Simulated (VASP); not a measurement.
The system is CrB2.

```xyz
3
Lattice="2.9700 0.0000 0.0000 -1.4850 2.5721 0.0000 0.0000 0.0000 3.0700" Properties=species:S:1:pos:R:3 pbc="T T T"
Cr    0.0000    0.0000    0.0000
B     1.4850    0.8574    1.5350
B     0.0000    1.7147    1.5350
```

```yaml
Program: VASP 6.6.1
Task: single point
Functional: PBEsol
Potentials_or_basis: VASP PAW PBE potentials, release 64 (Cr_pv, B)
Cutoff: 520 eV
k_mesh: 10 × 10 × 9
Occupations: fermi-dirac, width 0.05 eV
Spin: collinear spin, ferromagnetic start
Starting_moments: "[3.0, 0.0, 0.0] μB"
```

On this cell: pressure -11.0 GPa; largest force under 0.003 eV/Å; net moment 1.17 μB per cell; site moments Cr +1.18; B -0.02 μB; band gap on the k mesh none (metal or under the smearing width).

The same run follows on a disturbed copy (atoms moved at random, drawn with an rms of 0.05 Å):

```
CELL_PARAMETERS angstrom
2.97000 0.00000 0.00000
-1.48500 2.57210 0.00000
0.00000 0.00000 3.07000
ATOMIC_POSITIONS crystal
Cr 0.00986 0.02030 0.00282
B 0.66741 0.34116 0.48486
B 0.33311 0.65366 0.51382
```

Question: What changes?

Answer: The energy (extrapolated to zero smearing) moves by +21.8 meV/atom; pressure -10.4 GPa; largest force 1.308 eV/Å; net moment 1.12 μB per cell; site moments Cr +1.13; B -0.02 μB; band gap on the k mesh none (metal or under the smearing width).

Forces on the atoms (eV/Å):
```
Cr   0.038 -0.520 -0.086
B    0.533 -0.591  0.476
B   -0.571  1.111 -0.390
```

Stress tensor (GPa, compression positive):
```
 -6.37  -1.71   0.02
 -1.71 -10.89  -0.06
  0.02  -0.06 -13.88
```

Caveats: the PAW data sets were made with another functional, which shifts forces and pressure a little; a cell with one magnetic atom can't hold antiferromagnetic order, which such compounds often take.

Time and hardware: of two timed runs behind this (PBEsol single point; inputs of 3 atoms), the shorter took 24 s of wall time and the longer 2.4 min, on one MPI rank of Intel Xeon 6975P-C (Granite Rapids). Launch command: `mpirun -np 1 vasp_std > vasp.out`. The hosts were shared, so the times are rough.
